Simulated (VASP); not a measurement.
**NbC (Niobocarbide) under changes of volume**

One of the cells (11.381 Å³/atom); the others are scaled copies at fixed shape and fractional positions:

```
CELL_PARAMETERS angstrom
0.00000 2.24935 2.24935
2.24935 0.00000 2.24935
2.24935 2.24935 0.00000
ATOMIC_POSITIONS crystal
Nb 0.00000 0.00000 0.00000
C 0.50000 0.50000 0.50000
```

* Program: VASP 6.6.1
* Functional: PBEsol
* Potentials or basis: VASP PAW PBE potentials, release 64 (Nb_sv, C)
* Cutoff: 520 eV
* k mesh: 10 × 10 × 10
* Occupations: fermi-dirac, width 0.05 eV
* Spin: no spin polarisation

```tsv
volume (Å³/atom)	energy over the lowest point (meV/atom)	pressure (GPa)
10.488	?	?
10.711	7.63	8.9
10.934	0.00	1.9
11.381	11.92	-10.2
11.604	29.69	-15.4
11.827	54.27	-20.0
```

Task: What does the run at 10.488 Å³/atom give?

Result: Energy over the lowest point 25.66 meV/atom; pressure 16.8 GPa.

Worked out: A Birch-Murnaghan fit of order 3 (a polynomial in V^(-2/3)) to the other rows has its minimum at 11.00 Å³/atom with B0 = V·E''(V) = 321 GPa and B' = 4.2. It gives 25.66 meV/atom at 10.488 Å³/atom, against the run's 25.66, and -dE/dV = 17.0 GPa, against 16.8.

Energies are extrapolated to zero smearing.

Caveats: the PAW data sets were made with another functional, which shifts forces and pressure a little.

Timing: 6 timed runs behind this (PBEsol equation of state; inputs of 2 atoms) needed 13 to 15 s of wall time each (median 14 s), on one MPI rank of Intel Xeon Platinum 8259CL (Skylake/Cascade Lake). Launch command: `mpirun -np 1 vasp_std > vasp.out`. The hosts were shared, so the times are rough.
